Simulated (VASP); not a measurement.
A run of VASP 6.6.1:

INCAR

```
SYSTEM = MgSi2
PREC = Accurate
ENCUT = 600
EDIFF = 1E-6
ISMEAR = -1
SIGMA = 0.05
LREAL = .FALSE.
LASPH = .TRUE.
NELM = 100
ALGO = Fast
ISIF = 3
LWAVE = .FALSE.
LCHARG = .FALSE.
GGA = PE
IBRION = 2
NSW = 40
EDIFFG = -0.01
```

Contents of KPOINTS:

```
regular mesh
0
G
  8 8 8
  0 0 0
```

File POSCAR:

```
MgSi2
1.0
    1.8776210973      1.0840450460      4.7485237917
   -1.8776210973      1.0840450460      4.7485237917
    0.0000000000     -2.1680900920      4.7485237917
Si Mg
2 1
Direct
    0.2970690000      0.2970690000      0.2970690000
    0.7029310000      0.7029310000      0.7029310000
    0.5000000000      0.5000000000      0.5000000000
```

Potentials or basis: VASP PAW PBE potentials, release 64 (Si, Mg_pv).

The run is started by

```console
$ cat potpaw_PBE.64/Si/POTCAR potpaw_PBE.64/Mg_pv/POTCAR > POTCAR
$ mpirun -np 1 vasp_std > vasp.out
```

Hardware: 1 thread of Intel(R) Xeon(R) Platinum 8488C (Sapphire Rapids), with other jobs on the host.

Question: How long does it take, and how much memory?

Answer: It took 8.8 min on 1 thread of Intel(R) Xeon(R) Platinum 8488C (Sapphire Rapids) (shared host), peak memory 0.29 GiB. Counts: scf iterations 50, k points 65, ion steps 9.
